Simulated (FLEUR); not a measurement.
NbB2 in FLEUR: convergence with lnonsphr

Input of the first run (lnonsphr 3); the others differ in this setting and in those tied to it:

Contents of inp.xml:

```xml
<?xml version="1.0" encoding="UTF-8" standalone="no"?>
<fleurInput fleurInputVersion="0.39">
   <comment>
      NbB2                                                                                                
   </comment>
   <calculationSetup>
      <cutoffs Kmax="4.68" Gmax="14.5" GmaxXC="14.5" numbands="0"/>
      <scfLoop itmax="60" minDistance="0.00001" maxIterBroyd="15" imix="Anderson" alpha="0.05" precondParam="0.0" spinf="2.0" sdNocoIR="T"/>
      <coreElectrons ctail="T" frcor="F" kcrel="0" coretail_lmax="0"/>
      <xcFunctional name="vwn" relativisticCorrections="F"/>
      <magnetism jspins="1"/>
      <soc l_soc="F" theta="0.0" phi="0.0" spav="F"/>
      <expertModes spex="0" secvar="F"/>
      <geometryOptimization l_f="T" forcealpha="1.0" forcemix="BFGS" epsdisp="0.0005" epsforce="0.0002"/>
      <ldaU l_linMix="F" mixParam="0.05" spinf="1.0"/>
   </calculationSetup>
   <cell>
      <bzIntegration valenceElectrons="19.0" mode="hist" fermiSmearingEnergy="0.00183747">
         <kPointListSelection listName="default-1"/>
         <!-- k-points included here -->
         <xi:include xmlns:xi="http://www.w3.org/2001/XInclude" href="kpts.xml"> </xi:include>
      </bzIntegration>
      <!-- symmetry operations included here -->
      <xi:include xmlns:xi="http://www.w3.org/2001/XInclude" href="sym.xml"> </xi:include>
      <bulkLattice scale="1.0">
         <bravaisMatrix>
            <row-1>    5.8316948205155992     0.0000000000000000     0.0000000000000000</row-1>
            <row-2>   -2.9158474102577996     5.0503958617247457     0.0000000000000000</row-2>
            <row-3>    0.0000000000000000     0.0000000000000000     6.2474345679275993</row-3>
         </bravaisMatrix>
      </bulkLattice>
   </cell>
   <atomSpecies>
      <species name="Niobium (Nb)" element="Nb" atomicNumber="41">
         <mtSphere radius="2.66" gridPoints="879" logIncrement="0.015"/>
         <atomicCutoffs lmax="10" lnonsphr="3"/>
         <electronConfig flipSpins="F">
            <coreConfig>(1s1/2) (2s1/2) (2p1/2) (2p3/2) (3s1/2) (3p1/2) (3p3/2) (3d3/2) (3d5/2)</coreConfig>
            <valenceConfig>(4s1/2) (4p1/2) (4p3/2) (5s1/2) (4d3/2) (4d5/2)</valenceConfig>
            <stateOccupation state="(5s1/2)" spinUp="0.500000" spinDown="0.500000"/>
            <stateOccupation state="(4d3/2)" spinUp="0.800000" spinDown="0.800000"/>
            <stateOccupation state="(4d5/2)" spinUp="1.200000" spinDown="1.200000"/>
         </electronConfig>
         <energyParameters s="5" p="5" d="4" f="4"/>
         <lo type="SCLO" l="0" n="4" eDeriv="0"/>
         <lo type="SCLO" l="1" n="4" eDeriv="0"/>
         <lo type="SCLO" l="1" n="4" eDeriv="1"/>
         <lo type="SCLO" l="2" n="4" eDeriv="2"/>
         <lo type="SCLO" l="3" n="4" eDeriv="2"/>
      </species>
      <species name="Boron (B)" element="B" atomicNumber="5">
         <mtSphere radius="1.54" gridPoints="517" logIncrement="0.02"/>
         <atomicCutoffs lmax="8" lnonsphr="3"/>
         <electronConfig flipSpins="F">
            <coreConfig>(1s1/2)</coreConfig>
            <valenceConfig>(2s1/2) (2p1/2) (2p3/2)</valenceConfig>
            <stateOccupation state="(2p1/2)" spinUp="0.166667" spinDown="0.166667"/>
            <stateOccupation state="(2p3/2)" spinUp="0.333333" spinDown="0.333333"/>
         </electronConfig>
         <energyParameters s="2" p="2" d="3" f="4"/>
         <lo type="SCLO" l="0" n="2" eDeriv="2"/>
         <lo type="SCLO" l="1" n="2" eDeriv="2"/>
         <lo type="SCLO" l="2" n="3" eDeriv="2"/>
      </species>
   </atomSpecies>
   <atomGroups>
      <atomGroup species="Niobium (Nb)">
         <relPos label="                   1">.0000000000 .0000000000 .0000000000</relPos>
         <force calculate="T" relaxXYZ="TTT"/>
      </atomGroup>
      <atomGroup species="Boron (B)">
         <relPos label="                   2">-1.000/3.000 1.000/3.000 1.000/2.000</relPos>
         <relPos label="                   3">1.000/3.000 -1.000/3.000 1.000/2.000</relPos>
         <force calculate="T" relaxXYZ="TTT"/>
      </atomGroup>
   </atomGroups>
   <output dos="F" band="F" slice="F">
      <checks vchk="F" cdinf="F"/>
      <bandDOS minEnergy="-.5*Htr" maxEnergy="0.5*Htr" sigma="0.015" storeEVData="T"/>
      <vacuumDOS vacdos="F" integ="F" star="F" nstars="0" locx1="0.0" locy1="0.0" locx2="0.0" locy2="0.0" nstm="0" tworkf="0.0"/>
      <unfoldingBand unfoldBand="F" supercellX="1" supercellY="1" supercellZ="1"/>
      <plotting iplot="0" polar="F">
         <plot TwoD="T" vec1="  1.0  0.0  0.0" vec2="  0.0  1.0  0.0" vec3="  0.0  0.0  1.0" zero="  0.0  0.0  0.0" file="plot"/>
      </plotting>
      <chargeDensitySlicing numkpt="0" minEigenval="0.0" maxEigenval="0.0" nnne="0" pallst="F"/>
      <specialOutput eonly="F"/>
      <moessbauerParams electricFieldGradient="T" isomerShift="T" coreHyperfine="T" valenceHyperfine="T"/>
      <magneticCircularDichroism mcd="F" energyLo="-10.0" energyUp="0.0"/>
   </output>
  <!-- We include the file relax.xml here to enable relaxations (see documentation) -->
  <xi:include xmlns:xi="http://www.w3.org/2001/XInclude" href="relax.xml"> <xi:fallback/> </xi:include>
</fleurInput>
```

The input crystal.txt:

```
NbB2
&input cartesian=F /
3.0860000000  0.0000000000  0.0000000000
-1.5430000000  2.6725543961  0.0000000000
0.0000000000  0.0000000000  3.3060000000
1.8897261246
1.0 1.0 1.0

3
41 0.0000000000  0.0000000000  0.0000000000
5 0.6666666667  0.3333333333  0.5000000000
5 0.3333333333  0.6666666667  0.5000000000

&kpt div1=8 div2=8 div3=6 gamma=T /
```

Potentials or basis: all-electron, FLAPW.

Command:

```sh
$ inpgen -f crystal.txt -profile fastHighL
$ # inp.xml edited to the form shown
$ fleur_MPI
```

Hardware: 1 thread of Arm Neoverse V2, on a shared host.

| lnonsphr | energy less the tightest run, at zero smearing (meV/atom) | SCF cycles | CPU time (s) | peak memory (GiB) |
| --- | --- | --- | --- | --- |
| 2 | refused | - | - | - |
| 3 | 38.96 | 18 | 41 | 0.05 |
| 4 | 14.80 | 18 | 42 | 0.05 |
| 5 | 7.62 | 18 | 43 | 0.05 |
| 6 | 1.88 | 18 | 45 | 0.05 |
| 8 | 0.00 | 18 | 52 | 0.05 |

Not settled before the last step: the energy (to 1 meV/atom). The tightest run that finished is the yardstick and may itself not be fully converged.
